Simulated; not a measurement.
## An input for SnH8N2Cl6

```yaml
crystal:
  lattice:
    - [0.0, 5.06841914, 5.06841914]
    - [5.06841914, 0.0, 5.06841914]
    - [5.06841914, 5.06841914, 0.0]
  atoms:
    - { symbol: Sn, position: [0.0, 0.0, 0.0] }
    - { symbol: H, position: [0.8083232167, 0.8083232167, 0.57503035] }
    - { symbol: H, position: [0.8083232167, 0.57503035, 0.8083232167] }
    - { symbol: H, position: [0.57503035, 0.8083232167, 0.8083232167] }
    - { symbol: H, position: [0.8083232167, 0.8083232167, 0.8083232167] }
    - { symbol: H, position: [0.1916767833, 0.1916767833, 0.42496965] }
    - { symbol: H, position: [0.1916767833, 0.42496965, 0.1916767833] }
    - { symbol: H, position: [0.42496965, 0.1916767833, 0.1916767833] }
    - { symbol: H, position: [0.1916767833, 0.1916767833, 0.1916767833] }
    - { symbol: "N", position: [0.75, 0.75, 0.75] }
    - { symbol: "N", position: [0.25, 0.25, 0.25] }
    - { symbol: Cl, position: [0.75929248, 0.75929248, 0.24070752] }
    - { symbol: Cl, position: [0.24070752, 0.75929248, 0.24070752] }
    - { symbol: Cl, position: [0.75929248, 0.24070752, 0.24070752] }
    - { symbol: Cl, position: [0.24070752, 0.24070752, 0.75929248] }
    - { symbol: Cl, position: [0.75929248, 0.24070752, 0.75929248] }
    - { symbol: Cl, position: [0.24070752, 0.75929248, 0.75929248] }
kpoints:
  mp_grid: { grid: [5, 5, 5] }
scf:
  occupations: { method: fermi_dirac, width: 0.02 }
  max_iter: 100
hamiltonian:
  xc: pbe
  pseudopotentialss: { kind: paw }
output:
  forces: true
  stress: true
  populations: true
  efg:
    quadrupole_moments_barn: { Sn: -0.132, H: 0.00285783, "N": 0.02044, Cl: -0.08112 }
    contact_densities: true
```

The quadrupole moment typed for Sn is that of the 23.9 keV Mössbauer state of ¹¹⁹Sn; the ground state has I = 1/2 and no quadrupole moment.

```sh
dft run input.yaml --threads 1 --pin off --max-ram 2560MiB --backend cpu --events-out ev --progress --plain --runs-dir out
```

Q: What happens when this input is run?

A: The program refused the input. The input holds a misspelt key. The program says:

```
Error: YAML parse error: error: line 31 column 3: unknown field `pseudopotentialss`, expected one of xc, dispersion, noncollinear_xc, pseudopotentials, hubbard, deformation_potential_offset, integrals
  --> <input>:31:3
   |
29 | hamiltonian:
30 |   xc: pbe
31 |   pseudopotentialss: { kind: paw }
   |   ^ unknown field `pseudopotentialss`, expected one of xc, dispersion, noncollinear_xc, pseudopotentials, hubbard, deformation_potential_offset, integrals
32 | output:
33 |   forces: true
   |
```

Against a sound input the change was `hamiltonian.pseudopotentials`: pseudopotentials → pseudopotentialss; `scf.max_iter`: not typed → 100.

With the sound settings the run converges and gives V_zz (10²¹ V/m²) H 3.24 (η 0.00), Cl 16.12 (η 0.00), and under 0.004 at the other sites. The largest force is 0.3 eV/Å, so the atoms aren't at the calculated equilibrium and relaxing them would move these values. Without spin–orbit coupling (the program notes it for Sn) the gradients can shift by some per cent, and by up to a factor of two, as the program warns. The lattice is static: at room temperature ammonium may turn and average the couplings of its hydrogen.
